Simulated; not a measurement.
# Zr2SN2: properties at the relaxed cell, part 2 of 2

The task, for Zr2SN2: relax it again with other functionals.

DFT PBE, scalar-relativistic, plane waves, PAW. Earlier steps stand in the parts before. Steps at another level of theory say so in their titles or inputs.

## 3. The cell under PBE+D3(BJ)

Input file input.yaml:

```yaml
crystal:
  lattice:
    - [3.6265510766, 0.0, 0.0]
    - [-1.8132755383, 3.1406853605, 0.0]
    - [0.0, 0.0, 6.4506549536]
  atoms:
    - { symbol: Zr, position: [0.6666666667, 0.3333333333, 0.2960683791] }
    - { symbol: Zr, position: [0.3333333333, 0.6666666667, 0.7039316209] }
    - { symbol: S, position: [0.0, 0.0, 0.0] }
    - { symbol: "N", position: [0.6666666667, 0.3333333333, 0.6347881022] }
    - { symbol: "N", position: [0.3333333333, 0.6666666667, 0.3652118978] }
basis:
  ecutwfc: 420
kpoints:
  mp_grid: { grid: [12, 12, 6] }
hamiltonian:
  xc: pbe
  dispersion: d3bj
scf:
  occupations: { method: gaussian, width: 0.02 }
output:
  forces: true
  stress: true
  eigenvalues: true
relax:
  adjacent_minimum: "off"
  f_tol: 0.005
  max_steps: 50
  cell: { stress_tol: 0.05 }
```

Output:

```text
Warning: RAYON_NUM_THREADS=1 ignored (pool sized by the plan → 1); use --threads N
Engine: dft, x86_64-unknown-linux-gnu
Pseudopotentials: kind: paw
Pseudopotential: Zr, paw, valence charge 12, recommended cutoff 420 eV (normal), Zr.paw
Pseudopotential: S, paw, valence charge 6, recommended cutoff 420 eV (normal), S.paw
Pseudopotential: N, paw, valence charge 5, recommended cutoff 420 eV (normal), N.paw
Functional definition: PBE
  parameter kappa = 0.804
  parameter beta = 0.06672455060314922
  exchange = pbe_x(kappa = kappa, mu = beta*pi^2/3)
  correlation = pbe_c(beta = beta)
Crystal: 5 atoms, lattice volume = 73.472 Å³
Basis set: ecut = 420 eV, 1425 PW (Γ), exchange–correlation on 50×50×90 points (8 copies of the dense FFT grid, shifted against one another)
Bands: 25, of which v1, the nominal top of the filled ones, is band 20 counted from 1 (19 counted from 0)
Symmetry: 12 space group operations
Space group: P-3m1 (ITA 164), of the structure as read, at distance tolerance 4.2e-5 Å
k-points: 100 of 864
Non-local potential: Zr, projectors of the file, l = 0: 3, l = 1: 2, l = 2: 2, l = 3: 2
Non-local potential: S, projectors of the file, l = 0: 2, l = 1: 2, l = 2: 2
Non-local potential: N, projectors of the file, l = 0: 2, l = 1: 2, l = 2: 1
PAW form: soft (Blöchl's): semilocal exchange-correlation on the pseudo side does not see the compensation charge
PAW one-centre angular grid: Zr, 590 points (default); XC on 64 Gauss nodes
PAW one-centre angular grid: S, 110 points (default); XC on 64 Gauss nodes
PAW one-centre angular grid: N, 110 points (default); XC on 64 Gauss nodes
Initial density: superposition of atomic densities (neutral atoms: chi_scale 0, normalization atom), corrected by the library's trained network
Initial wavefunctions: pseudopotential atomic-orbital guess
Functional: x = pbe(κ = 0.804, μ = 0.2195149727645171), c = pbe(β = 0.06672455060314922)
SCF iter   1: F=—  HF=-10048.039515 eV  |F-HF|=—  |Δ(HF+E_count)|=         —  Δρ=2.85e-3  dr2=3.32e-3  ethr=1.77e-3  ⟨swp⟩=6.0  Hψ=11343  notcnv=0
preconditioner: auto → Resta (q_TF=auto, 2.465 Å⁻¹)  ε∞=7.1  [insulator: Δε(μ)=0.609 eV  Ē_g=8.584 eV  σ=0.020 eV  W_gap=1.00  n_scr=22 (ndim 8)  ℏωp=21.2 eV  f_vac=0.000  D(μ)=0.00/eV (n_scr^D=0)  ε∞_Penn≈7.1]
SCF iter   2: F=—  HF=-10048.040389 eV  |F-HF|=—  |Δ(HF+E_count)|=   8.74e-4  Δρ=1.59e-3  dr2=9.07e-4  ethr=8.31e-6  ⟨swp⟩=2.0  Hψ=5647  notcnv=0  defer=68
SCF iter   3: F=—  HF=-10048.041367 eV  |F-HF|=—  |Δ(HF+E_count)|=   9.78e-4  Δρ=4.49e-4  dr2=1.85e-4  ethr=2.27e-6  ⟨swp⟩=2.2  Hψ=4025  notcnv=0  defer=68
SCF iter   4: F=—  HF=-10048.041361 eV  |F-HF|=—  |Δ(HF+E_count)|=   5.75e-6  Δρ=1.27e-4  dr2=1.47e-5  ethr=4.62e-7  ⟨swp⟩=2.0  Hψ=3601  notcnv=0  defer=68
SCF iter   5: F=—  HF=-10048.041344 eV  |F-HF|=—  |Δ(HF+E_count)|=   1.75e-5  Δρ=4.24e-5  dr2=1.55e-6  ethr=3.68e-8  ⟨swp⟩=2.0  Hψ=3318  notcnv=0  defer=68
SCF iter   6: F=-10048.041344 eV  HF=-10048.041344 eV  |F-HF|=3.22e-8  |Δ(HF+E_count)|=   4.56e-7  Δρ=7.64e-6  dr2=4.12e-8  ethr=2.50e-10  ⟨swp⟩=6.5  Hψ=11452  notcnv=0
SCF 1 converged in 6 iterations: F = -10048.041344 eV  dr2 = 4.12e-8
relax step   1: F+E_penalty+E_count = -10048.04134437 eV  Δ(F+E_penalty+E_count) = +0.000e0 eV  max|allowed force component| = 9.207e-3 eV/Å  Δτ_max = 0.0000 Å  P = -4.115 GPa  Ω = 73.472 Å³  (6 SCF iters, dr2 threshold 1.00e-7 eV, accepted)
Crystal: 5 atoms, lattice volume = 69.823 Å³
Basis set: ecut = 420 eV, 1305 PW (Γ), exchange–correlation on 50×50×90 points (8 copies of the dense FFT grid, shifted against one another)
Initial density: handed on by an earlier stage of this run
Initial wavefunctions: those handed on with the density
iter 1 solved again at ethr=8.39e-5 eV; its pass at ethr=3.10e-3 eV (dr2=3.36e-2 eV) is discarded
SCF iter   1: F=—  HF=-10048.040759 eV  |F-HF|=—  |Δ(HF+E_count)|=         —  Δρ=6.23e-3  dr2=3.33e-2  ethr=8.39e-5  ⟨swp⟩=1.2  Hψ=14945  notcnv=0
preconditioner: auto → Resta (q_TF=auto, 2.486 Å⁻¹)  ε∞=7.1  [insulator: Δε(μ)=0.692 eV  Ē_g=8.831 eV  σ=0.020 eV  W_gap=1.00  n_scr=22 (ndim 8)  ℏωp=21.8 eV  f_vac=0.000  D(μ)=0.00/eV (n_scr^D=0)  ε∞_Penn≈7.1]
SCF iter   2: F=—  HF=-10048.034337 eV  |F-HF|=—  |Δ(HF+E_count)|=   6.42e-3  Δρ=2.92e-3  dr2=5.94e-3  ethr=8.33e-5  ⟨swp⟩=2.0  Hψ=4130  notcnv=0
SCF iter   3: F=—  HF=-10048.033453 eV  |F-HF|=—  |Δ(HF+E_count)|=   8.84e-4  Δρ=1.52e-3  dr2=2.11e-3  ethr=1.48e-5  ⟨swp⟩=2.4  Hψ=3794  notcnv=0
SCF iter   4: F=—  HF=-10048.033166 eV  |F-HF|=—  |Δ(HF+E_count)|=   2.87e-4  Δρ=2.83e-4  dr2=7.43e-5  ethr=5.28e-6  ⟨swp⟩=2.0  Hψ=3752  notcnv=0
SCF iter   5: F=—  HF=-10048.033176 eV  |F-HF|=—  |Δ(HF+E_count)|=   9.55e-6  Δρ=7.24e-5  dr2=3.54e-6  ethr=1.86e-7  ⟨swp⟩=2.1  Hψ=3670  notcnv=0
SCF iter   6: F=-10048.033178 eV  HF=-10048.033178 eV  |F-HF|=4.51e-8  |Δ(HF+E_count)|=   1.78e-6  Δρ=1.52e-5  dr2=1.49e-7  ethr=1.25e-9  ⟨swp⟩=6.4  Hψ=11520  notcnv=0
SCF 2 converged in 6 iterations: F = -10048.033178 eV  dr2 = 1.49e-7
relax step   2: F+E_penalty+E_count = -10048.03317780 eV  Δ(F+E_penalty+E_count) = +8.167e-3 eV  max|allowed force component| = 4.407e-1 eV/Å  Δτ_max = 0.0385 Å  P = +3.438 GPa  Ω = 69.823 Å³  energy of the carried Pulay correction = +5.977e-3 eV  (6 SCF iters, dr2 threshold 5.00e-7 eV, rejected (line search))
Crystal: 5 atoms, lattice volume = 71.635 Å³
Basis set: ecut = 420 eV, 1365 PW (Γ), exchange–correlation on 50×50×90 points (8 copies of the dense FFT grid, shifted against one another)
iter 1 solved again at ethr=1.93e-5 eV; its pass at ethr=3.10e-3 eV (dr2=7.71e-3 eV) is discarded
SCF iter   1: F=—  HF=-10048.069610 eV  |F-HF|=—  |Δ(HF+E_count)|=         —  Δρ=3.43e-3  dr2=7.50e-3  ethr=1.93e-5  ⟨swp⟩=1.3  Hψ=14803  notcnv=0
preconditioner: auto → Resta (q_TF=auto, 2.476 Å⁻¹)  ε∞=7.1  [insulator: Δε(μ)=0.595 eV  Ē_g=8.716 eV  σ=0.020 eV  W_gap=1.00  n_scr=22 (ndim 8)  ℏωp=21.5 eV  f_vac=0.000  D(μ)=0.00/eV (n_scr^D=0)  ε∞_Penn≈7.1]
SCF iter   2: F=—  HF=-10048.068624 eV  |F-HF|=—  |Δ(HF+E_count)|=   9.86e-4  Δρ=1.98e-3  dr2=2.47e-3  ethr=1.88e-5  ⟨swp⟩=2.4  Hψ=3595  notcnv=0
SCF iter   3: F=—  HF=-10048.068514 eV  |F-HF|=—  |Δ(HF+E_count)|=   1.10e-4  Δρ=9.33e-4  dr2=8.71e-4  ethr=6.17e-6  ⟨swp⟩=2.0  Hψ=3876  notcnv=0
SCF iter   4: F=—  HF=-10048.068383 eV  |F-HF|=—  |Δ(HF+E_count)|=   1.31e-4  Δρ=2.24e-4  dr2=4.57e-5  ethr=2.18e-6  ⟨swp⟩=2.0  Hψ=3685  notcnv=0
SCF iter   5: F=—  HF=-10048.068367 eV  |F-HF|=—  |Δ(HF+E_count)|=   1.60e-5  Δρ=4.41e-5  dr2=1.73e-6  ethr=1.14e-7  ⟨swp⟩=2.0  Hψ=3464  notcnv=0
SCF iter   6: F=—  HF=-10048.068367 eV  |F-HF|=—  |Δ(HF+E_count)|=   1.52e-7  Δρ=7.90e-6  dr2=4.64e-8  ethr=4.32e-9  ⟨swp⟩=2.0  Hψ=3659  notcnv=0
SCF iter   7: F=—  HF=-10048.068367 eV  |F-HF|=—  |Δ(HF+E_count)|=   2.23e-8  Δρ=1.68e-6  dr2=2.05e-9  ethr=1.16e-10  ⟨swp⟩=2.0  Hψ=3645  notcnv=0
SCF iter   8: F=—  HF=-10048.068367 eV  |F-HF|=—  |Δ(HF+E_count)|=  7.04e-10  Δρ=4.14e-7  dr2=1.64e-10  ethr=5.13e-12  ⟨swp⟩=2.4  Hψ=4301  notcnv=0
SCF iter   9: F=-10048.068367 eV  HF=-10048.068367 eV  |F-HF|=1.82e-12  |Δ(HF+E_count)|=  7.09e-11  Δρ=9.69e-8  dr2=9.34e-12  ethr=1.00e-12  ⟨swp⟩=4.0  Hψ=8842  notcnv=0
SCF 3 converged in 9 iterations: F = -10048.068367 eV  dr2 = 9.34e-12
relax step   3: F+E_penalty+E_count = -10048.06836714 eV  Δ(F+E_penalty+E_count) = -2.702e-2 eV  max|allowed force component| = 5.693e-2 eV/Å  Δτ_max = 0.0078 Å  P = +0.086 GPa  Ω = 71.635 Å³  energy of the carried Pulay correction = +2.972e-3 eV  (9 SCF iters, accepted)
[... 9 lines left out ...]
relax step   4: F+E_penalty+E_count = -10048.06862893 eV  Δ(F+E_penalty+E_count) = -2.618e-4 eV  max|allowed force component| = 1.621e-2 eV/Å  Δτ_max = 0.0041 Å  P = +0.003 GPa  Ω = 71.602 Å³  energy of the carried Pulay correction = +3.026e-3 eV  (5 SCF iters, dr2 threshold 2.03e-7 eV, accepted)
[... 9 lines left out ...]
relax step   5: F+E_penalty+E_count = -10048.06858711 eV  Δ(F+E_penalty+E_count) = +4.182e-5 eV  max|allowed force component| = 3.650e-2 eV/Å  Δτ_max = 0.0019 Å  P = -0.100 GPa  Ω = 71.627 Å³  energy of the carried Pulay correction = +2.985e-3 eV  (5 SCF iters, dr2 threshold 4.25e-8 eV, rejected (line search))
[... 11 lines left out ...]
relax step   6: F+E_penalty+E_count = -10048.06867300 eV  Δ(F+E_penalty+E_count) = -4.407e-5 eV  max|allowed force component| = 3.907e-3 eV/Å  Δτ_max = 0.0009 Å  P = +0.002 GPa  Ω = 71.604 Å³  energy of the carried Pulay correction = +3.022e-3 eV  (7 SCF iters, accepted)
[... 8 lines left out ...]
relax step   7: F+E_penalty+E_count = -10048.06867512 eV  Δ(F+E_penalty+E_count) = -2.127e-6 eV  max|allowed force component| = 5.369e-5 eV/Å  Δτ_max = 0.0004 Å  P = +0.000 GPa  Ω = 71.610 Å³  energy of the carried Pulay correction = +3.013e-3 eV  (4 SCF iters, dr2 threshold 1.18e-8 eV, accepted)
[... 9 lines left out ...]
relax step   8: F+E_penalty+E_count = -10048.06596860 eV  Δ(F+E_penalty+E_count) = +2.707e-3 eV  max|allowed force component| = 4.240e-4 eV/Å  Δτ_max = 0.0000 Å  P = -0.052 GPa  Ω = 71.610 Å³  stress off target by 5.59e-2 GPa  SCF on the basis re-selected at this cell (its energy is not comparable with the rows above)  (5 SCF iters)
[... 9 lines left out ...]
relax step   9: F+E_penalty+E_count = -10048.06600791 eV  Δ(F+E_penalty+E_count) = -3.931e-5 eV  max|allowed force component| = 1.492e-4 eV/Å  Δτ_max = 0.0001 Å  P = -0.004 GPa  Ω = 71.588 Å³  energy of the carried Pulay correction = +3.549e-5 eV  (4 SCF iters, dr2 threshold 7.82e-9 eV, accepted)
iter 1 solved again at ethr=8.25e-9 eV; its pass at ethr=3.10e-3 eV (dr2=3.30e-6 eV) is discarded
SCF iter   1: F=—  HF=-10048.065987 eV  |F-HF|=—  |Δ(HF+E_count)|=         —  Δρ=4.03e-6  dr2=5.25e-9  ethr=8.25e-9  ⟨swp⟩=3.3  Hψ=18950  notcnv=0
SCF iter   2: F=—  HF=-10048.065967 eV  |F-HF|=—  |Δ(HF+E_count)|=   1.92e-5  Δρ=2.21e-6  dr2=2.34e-9  ethr=1.31e-11  ⟨swp⟩=3.1  Hψ=5534  notcnv=0
SCF iter   3: F=—  HF=-10048.065967 eV  |F-HF|=—  |Δ(HF+E_count)|=  3.18e-10  Δρ=1.18e-6  dr2=8.47e-10  ethr=5.84e-12  ⟨swp⟩=2.0  Hψ=3258  notcnv=0
SCF iter   4: F=—  HF=-10048.065967 eV  |F-HF|=—  |Δ(HF+E_count)|=  3.80e-10  Δρ=3.91e-7  dr2=1.55e-10  ethr=2.12e-12  ⟨swp⟩=2.5  Hψ=3838  notcnv=0
SCF iter   5: F=-10048.065967 eV  HF=-10048.065967 eV  |F-HF|=1.46e-11  |Δ(HF+E_count)|=  3.27e-11  Δρ=3.09e-7  dr2=1.99e-11  ethr=1.00e-12  ⟨swp⟩=4.0  Hψ=8869  notcnv=0
SCF 10 converged in 5 iterations: F = -10048.065967 eV  dr2 = 1.99e-11
relax step  10: F+E_penalty+E_count = -10048.06596739 eV  Δ(F+E_penalty+E_count) = +4.051e-5 eV  max|allowed force component| = 1.564e-4 eV/Å  Δτ_max = 0.0000 Å  P = -0.004 GPa  Ω = 71.588 Å³  stress off target by 4.06e-3 GPa  SCF on the basis re-selected at this cell (its energy is not comparable with the rows above)  (5 SCF iters)
basis re-selected at this cell: Δ(F+E_penalty+E_count) = +4.051e-5 eV, ΔP = -0.000 GPa vs the last step (what re-selecting the basis moved, of the pressure what is left beyond the Pulay correction that the steps carried, after the strain that the cell walked since its last selection, with what the two solves' SCF thresholds leave and, on support functions, any second-order correction that the steps lacked; it is no measure of the basis error at this ecutwfc). This SCF's stress stands 4.06e-3 GPa from its target on what of the cell is left free (relax.cell.stress_tol is 5.00e-2 GPa) and its largest allowed force component is 1.56e-4 eV/Å (relax.f_tol is 5.00e-3 eV/Å): within both
SCF converged after 5 iterations
Free energy (F): -10048.065967 eV
Harris-Foulkes:  -10048.065967 eV  (|F-HF|=1.46e-11)
Internal energy: -10048.065967 eV  (E = F + TS)
E sigma→0 (E₀):  -10048.065967 eV
Fermi energy:    13.029179 eV
--- Per-component energies (eV) ---
  E_band       = -146.988158
  E_kinetic    = 1042.270507
  E_local      = -1879.834668  (includes V_loc(G=0)·N_el)
  E_nonlocal   = 274.251294
  E_hartree    = 623.255608
  E_xc         = -545.814239
  E_vxc        = -628.927037  (∫ρ·V_xc dr)
  E_paw        = -6760.971775  (= ΣΔE_a)
  E_vpaw       = -201.259688  (= ΣTr[D̂ρ^β])
  E_aug_tail   = 0.000250  (compensation charges beyond the density's cutoff)
  E_ewald      = -2799.360136
  E_disp       = -1.862810  (pairwise vdW)
  E_smearing   = -0.000000  (= −TS)
  E_closure    = 0.000000  (closes the sum)
  Σ components = -10048.065967   (vs F -10048.065967, Δ=0.00e0)
--- Forces (eV/Å), atoms counted from 1 ---
  atom   1  Zr     0.00000000    -0.00000000    -0.00015643
  atom   2  Zr    -0.00000000     0.00000000     0.00015643
  atom   3  S     -0.00000000     0.00000000     0.00000000
  atom   4  N      0.00000000    -0.00000000    -0.00004306
  atom   5  N     -0.00000000     0.00000000     0.00004306
  max |Σ_I F_I| component: 5.55e-17 eV/Å
--- Stress (GPa, compression-positive) ---
       -0.003989      -0.000000       0.000000
       -0.000000      -0.003989       0.000000
       -0.000000       0.000000      -0.004059
  P = ⅓ Tr σ = -0.0040 GPa (-0.040 kbar)
--- Band table (eV; the first three rows and the last of 100) ---
  k-point 0: bands = ["-36.1405", "-36.0850", "-14.5253", "-14.1118", "-14.1118", "-14.0291", "-14.0291", "-14.0239", "-1.8823", "-0.8458", "0.4059", "8.1881", "8.1881", "8.4646", "8.5215", "8.5351", "8.5351", "11.6813", "11.6813", "12.7255", "14.4513", "14.4513", "14.8110", "16.4109", "16.4109"]
  k-point 1: bands = ["-36.1401", "-36.0854", "-14.5159", "-14.1114", "-14.1114", "-14.0348", "-14.0295", "-14.0295", "-1.8089", "-0.8896", "0.3486", "8.1082", "8.1111", "8.1111", "8.6099", "8.6099", "9.0657", "11.7290", "11.7290", "12.4733", "14.5357", "14.5357", "14.8829", "16.1149", "16.1149"]
  k-point 2: bands = ["-36.1393", "-36.0862", "-14.4956", "-14.1107", "-14.1107", "-14.0582", "-14.0302", "-14.0302", "-1.6153", "-1.0268", "0.2381", "7.8992", "8.0049", "8.0049", "8.7104", "8.7104", "9.7518", "11.8369", "11.8369", "11.8980", "14.7570", "14.7570", "15.0884", "15.5557", "15.5557"]
  k-point 99: bands = ["-36.0799", "-36.0799", "-14.5338", "-14.5338", "-14.3625", "-14.2322", "-14.1025", "-14.1025", "-0.3101", "-0.3101", "0.5380", "7.5284", "7.5284", "8.3984", "8.8013", "9.8667", "9.8667", "10.9237", "10.9237", "11.6047", "14.1300", "14.2987", "15.7030", "15.7030", "16.6573"]
--- Relaxed structure (8 steps of the walk, 6 accepted, 2 SCFs on fresh bases) ---
  F+E_penalty+E_count = -10048.06596739 eV   max|allowed force component| = 1.564e-4 eV/Å   (the final SCF, on the basis selected at the relaxed cell)
  cell:  # Å, volume = 71.5884 Å³
    - [3.5988258721454085, -9.996954116392167e-34, -4.88839365496534e-18]
    - [-1.7994129360727042, 3.1166746290746117, 3.2746028303335795e-19]
    - [-8.695132118447535e-18, -4.3475660592237436e-18, 6.382492423400353]
  atoms:
    - { symbol: Zr, position: [0.6666666666666667, 0.3333333333333333, 0.2944255948501919] }
    - { symbol: Zr, position: [0.3333333333333333, 0.6666666666666666, 0.7055744051498083] }
    - { symbol: S, position: [-2.696794552151986e-35, -1.1824439636270265e-34, -4.636507688359277e-69] }
    - { symbol: N, position: [0.6666666666666667, 0.3333333333333333, 0.6354725265969008] }
    - { symbol: N, position: [0.3333333333333333, 0.6666666666666666, 0.3645274734030994] }
```

It took 83 s on 1 thread of an x86-64 CPU, shared host; peak memory 0.52 GiB.

The steps of the relaxation:

| step | energy from step 1 (eV/cell) | largest force component (eV/Å) | pressure (GPa) | volume (Å³) |
| --- | --- | --- | --- | --- |
| 1 | 0.0000 | 0.0092 | -4.12 | 73.47 |
| 2 | 0.0082 | 0.4407 | 3.44 | 69.82 |
| 3 | -0.0270 | 0.0569 | 0.09 | 71.63 |
| 4 | -0.0273 | 0.0162 | 0.00 | 71.60 |
| 5 | -0.0272 | 0.0365 | -0.10 | 71.63 |
| 6 | -0.0273 | 0.0039 | 0.00 | 71.60 |
| 7 | -0.0273 | 0.0001 | 0.00 | 71.61 |
| 8 | -0.0246 | 0.0004 | -0.05 | 71.61 |
| 9 | -0.0247 | 0.0001 | 0.00 | 71.59 |
| 10 | -0.0246 | 0.0002 | 0.00 | 71.59 |

Step 1 is the start. Steps 8, 10 each repeat the geometry before them on a plane-wave basis chosen anew, so the energy can jump there without any move. The walk judges its steps with a correction for the finite basis (Pulay term) that this column leaves out, so accepted steps can climb here and lower ones be refused.

|  | before | after | change |
| --- | --- | --- | --- |
| a (Å) | 3.627 | 3.599 | -0.8 % |
| b (Å) | 3.627 | 3.599 | -0.8 % |
| c (Å) | 6.451 | 6.382 | -1.1 % |
| volume (Å³/atom) | 14.69 | 14.32 | -2.6 % |
| shortest distance (Å) | 2.141 | 2.125 | -0.7 % |
| space group (0.01 Å) | P-3m1 | P-3m1 | same |

The run keeps the 12 symmetry operations of the start, so it could not have lowered the symmetry.

## 4. Relaxed cells side by side

Lengths are those of the vectors of the cell that was run.

```csv
functional,a (Å),b (Å),c (Å),volume (Å³/atom),against the listed cell,gap on the mesh (eV)
PBE,3.627,3.627,6.451,14.69,+1.8 %,0.60
LDA,3.570,3.570,6.323,13.96,-3.3 %,0.51
PBE+D3(BJ),3.599,3.599,6.382,14.32,-0.8 %,0.61
```

## 5. Reading

What follows sums up all 2 parts.

The volumes rise in the order LDA, PBE+D3(BJ), PBE, over 5.3 %. PBE+D3(BJ) comes nearest to the reported cell (-0.8 %), which holds thermal expansion that these runs lack.
